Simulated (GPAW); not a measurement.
Crystal: Pd.

```
Pd
1.0
     0.00000    1.94650    1.94650
     1.94650    0.00000    1.94650
     1.94650    1.94650    0.00000
Pd
1
Direct
  0.00000 0.00000 0.00000
```

```yaml
Program: GPAW 26.7.0
Task: relaxation of cell and atoms
Functional: LDA
Potentials_or_basis: the program's PAW data sets (release 1.2.1) made for this functional
Cutoff: 600 eV
Basis: pw
k_mesh: 12 × 12 × 12
Occupations: fermi-dirac, width 0.05 eV
Spin: no spin polarisation
```

At the start: pressure -8.6 GPa; volume 14.75 Å³/atom.

**Question.** How do energy, volume and symmetry change on relaxing?

**Answer.** Over 3 steps the energy falls by 17.6 meV/atom and the volume is 14.13 Å³/atom (-4.2 %); space group Fm-3m (No. 225, to 0.05 Å).

The path:
```tsv
step	energy change (eV)	largest force (eV/Å)	pressure (GPa)	volume (Å³)
1	0.0000	0.0000	-8.56	14.75
2	-0.0168	0.0000	-1.89	14.26
3	-0.0176	0.0000	0.16	14.13
```

Final structure:
```xyz
1
Lattice="0.0000 1.9188 1.9188 1.9188 0.0000 1.9188 1.9188 1.9188 0.0000" Properties=species:S:1:pos:R:3 pbc="T T T"
Pd    0.0000    0.0000    0.0000
```

Caveat: the real-space grid changes only in steps as the cell moves.

Timing: the LDA cell relaxation behind this needed 28 s of wall time on one thread of Arm Neoverse V1. The host was shared with other jobs.
